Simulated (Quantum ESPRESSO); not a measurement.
Crystal: NbC (Niobocarbide).

```xyz
2
Lattice="0.0000 2.2346 2.2346 2.2346 0.0000 2.2346 2.2346 2.2346 0.0000" Properties=species:S:1:pos:R:3 pbc="T T T"
Nb    0.0000    0.0000    0.0000
C     2.2346    2.2346    2.2346
```

Base run:

* Program: Quantum ESPRESSO 7.5
* Functional: LDA
* Potentials or basis: PseudoDojo 0.4.1 SR LDA standard
* Cutoff: 1116 eV
* Density cutoff: 4463 eV
* k mesh: 10 × 10 × 10
* Occupations: fermi-dirac, width 0.05 eV
* Spin: no spin polarisation

Its results: band gap on the k mesh none (metal or under the smearing width); pressure -8.6 GPa.

Q: The run is repeated on the same cell with these changes: functional from LDA to PBE; potentials or basis from PseudoDojo 0.4.1 SR LDA standard to PseudoDojo 0.4.1 SR PBE standard. What comes out?

A: Band gap on the k mesh none (metal or under the smearing width); pressure 3.4 GPa.

Wall-clock times with 2 atoms in the input: LDA band structure, 33 s; PBE band structure, 34 s. They ran on one thread of Arm Neoverse V2. Each time covers all that its run computed. The hosts were shared with other jobs.
